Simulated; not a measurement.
# Pressure against volume in WN2

It was relaxed at this level from a Materials Project cell.

Theory: DFT PBE, scalar-relativistic, plane waves, PAW. Cutoff 420 eV, Γ-centred 12×12×8 mesh (3-atom cell), Gaussian smearing of 0.02 eV, no spin polarisation.

```xyz
3
Lattice="2.9253 0.0000 0.0000 -1.4627 2.5334 0.0000 0.0000 0.0000 3.9126" Properties=species:S:1:pos:R:3 pbc="T T T"
W     1.4627    0.8445    1.9563
N     0.0000    0.0000    3.2015
N     0.0000    0.0000    0.7111
```

The cell was set to several volumes, with shape and atoms relaxed at each where symmetry leaves them free. Pressure is positive in compression, and energies count from the lowest row.

```
row  V (Å³/atom)  P (GPa)  ΔE (meV/atom)  gap on mesh (eV)
  1        8.506    57.53          186.2              1.16
  2        8.796        ?              ?                 ?
  3        9.086    24.19           41.5              1.21
  4        9.375    11.13            9.8              1.16
  5        9.665     0.00            0.0              1.11
  6        9.955    -9.48            8.8              1.06
  7       10.245   -17.54           33.5              1.01
  8       10.632   -26.43           86.9              0.94
```

Q: Find B = −V·ΔP/ΔV from rows 4 and 6 and from rows 1 and 3, and from the two its slope B′ and its value B0 at zero pressure.

A: Rows 4 and 6 give −(9.375 + 9.955)/2 × (-9.48 − (11.13))/(9.955 − 9.375) = 343.4 GPa at a mean pressure of 0.83 GPa. Rows 1 and 3 give −(8.506 + 9.086)/2 × (24.19 − (57.53))/(9.086 − 8.506) = 505.6 GPa at a mean pressure of 40.86 GPa. So B′ = (505.6 − 343.4)/(40.86 − (0.83)) = 4.05 and B0 = 343.4 − 4.05 × (0.83) = 340.0 GPa. A third-order Birch–Murnaghan fit to all the energies gives B0 = 341.4 GPa and B′ = 4.3.

Q: Estimate the pressure and energy of row 2.

A: From row 5, V0 = 9.665 × (1 + (0.00)/340.0) = 9.665 Å³/atom. Murnaghan's form P = (B0/B′)·[(V0/V)^B′ − 1] gives (340.0/4.05) × [(9.665/8.796)^4.05 − 1] = 39.00 GPa; the computed pressure is 39.53 GPa, so the estimate is off by -0.53 GPa. The work of compression from row 3, with the mean of the two pressures, gives ΔE = 41.5 + (39.00 + 24.19)/2 × (9.086 − 8.796)/160.2 × 1000 = 98.7 meV/atom (1 eV/Å³ = 160.2 GPa); the computed value is 98.8 meV/atom.

Q: Fit the gap against pressure through the other rows and estimate it at the computed pressure of row 2.

A: Over the 7 rows the mean pressure is 5.6286 GPa and the mean gap is 1.093 eV. The sums of products of deviations are S_xx = 4893 and S_xy = 13.25, so the slope is 13.25/4893 = 0.002708 (r = 0.81, rms misfit 0.05 eV). At 39.53 GPa the line gives 1.093 + (0.002708) × (39.53 − 5.6286) = 1.18 eV. The computed value is 1.22 eV, so the line is off by -0.04 eV, less than the largest miss among the fitted rows (0.07 eV). The rows follow a line poorly: the gap bends, or the lowest transition changes along the series.

These runs have no spin–orbit coupling, which can matter for W. Kohn–Sham gaps at this level usually fall short of measured ones. All volumes keep the k mesh of the relaxed cell. A structure relaxed within its symmetry needn't be a true minimum.

Wall time of the runs with 3 atoms in the input, where recorded: PBE fixed-volume relaxation (7 runs), 53 to 84 s each; PBE cell relaxation, 79 s. They ran on one thread of Intel Xeon at 2.5 GHz (Skylake/Cascade Lake). Launch command: `dft run input.yaml --threads 1 --pin off --max-ram 2560MiB --backend cpu --events-out ev --progress --plain --runs-dir out`. This isn't a like-for-like benchmark. The hosts were shared, and the program was a development build.
